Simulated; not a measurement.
Runs of the program on CrAgS2. Symmetry: R3m, No. 160, trigonal system. The conventional cell has a = 3.497 Å, b = 3.497 Å, c = 20.481 Å, α = 90.00°, β = 90.00°, γ = 120.00°. Around Ag (site symmetry 3m) lie 4 S at 2.36 to 2.71 Å. Cr (site symmetry 3m) is surrounded by 6 S at 2.39 to 2.45 Å. Around S (site symmetry 3m) lie 3 Cr at 2.45 Å and 3 Ag at 2.71 Å. S (site symmetry 3m) has 1 Ag at 2.36 Å and 3 Cr at 2.39 Å as nearest neighbours.

```csv
task,level,cell,k mesh,smearing,atoms under strain,points for each segment of the path,gap on the mesh (eV),pressure (GPa),moment (μB),relaxed volume (Å³/atom),largest force (eV/Å)
single point,PBE,as given,9 × 9 × 9,gaussian 0.05 eV,-,-,0.75,(a),3.00,-,0.54
elastic constants,PBEsol,as given,7 × 7 × 7,gaussian 0.01 eV,relaxed,-,0.63,-3.4,3.00,-,-
band structure,HSEsol,as given,5 × 5 × 5,fermi-dirac 0.05 eV,-,4,1.76,-2.1,3.00,-,0.55
Born charges and dielectric tensor,PBEsol,as given,9 × 9 × 9,gaussian 0.01 eV,-,-,0.63,-,3.00,-,-
single point,LDA,as given,9 × 9 × 9,gaussian 0.02 eV,-,-,(b),-7.1,3.00,-,0.64
band structure,HSE03,as given,5 × 5 × 5,fermi-dirac 0.05 eV,-,4,1.68,1.4,3.00,-,0.53
relaxation of cell and atoms,BLYP+D3(BJ),relaxed,9 × 9 × 9,fermi-dirac 0.05 eV,-,-,(d),0.0,3.00,17.93,-
relaxation of cell and atoms,revPBE+D3(BJ),relaxed,9 × 9 × 9,fermi-dirac 0.05 eV,-,-,0.67,0.0,3.00,(c),-
```

Alike in all rows: potentials or basis built-in PAW; spin collinear, ferromagnetic start; cutoff (eV) 420.

Estimate the missing entries.

(a) 1.1; (b) 0.43; (c) 17.39; (d) 0.68.

Caveats: a cell with one magnetic atom can't hold antiferromagnetic order, which such compounds often take; the PAW data sets come from PBE, with cores solved anew for the run's functional, which leaves a small shift of forces and pressure (some runs); odd divisions of the mesh miss points on the zone boundary, where band edges often lie, so the gap on the mesh can be too wide (some runs); the magnetic or orbital state may not be the lowest (some runs); the k mesh misses the band edges, so the gap on the mesh is wider than the one along the path (some runs); the thresholds are loose for stress (some runs); the plane-wave basis is chosen anew once the cell has moved, so the energies of steps on either side of that aren't comparable (some runs).

A k mesh can miss the band edges, and the runs leave out spin-orbit coupling on Ag.

Run times: 8 timed runs behind this (inputs of 4 atoms) took 24 s to 10 min of wall time each (median 1.8 min), on 2 threads of various AMD EPYC, Arm Neoverse and Intel Xeon processors. Among them: PBE single point, 24 s; LDA single point, 26 s; revPBE+D3(BJ) cell relaxation, 33 s; PBEsol elastic-constant run, 3 min; HSEsol band structure, 9.9 min; HSE03 band structure, 10 min. Launch command: `dft run input.yaml --threads 2 --pin off --max-ram 5632MiB --backend cpu --events-out ev --progress --plain --runs-dir out`. The times give a sense of scale, and aren't a controlled comparison. The hosts were shared, and the program was a development build.
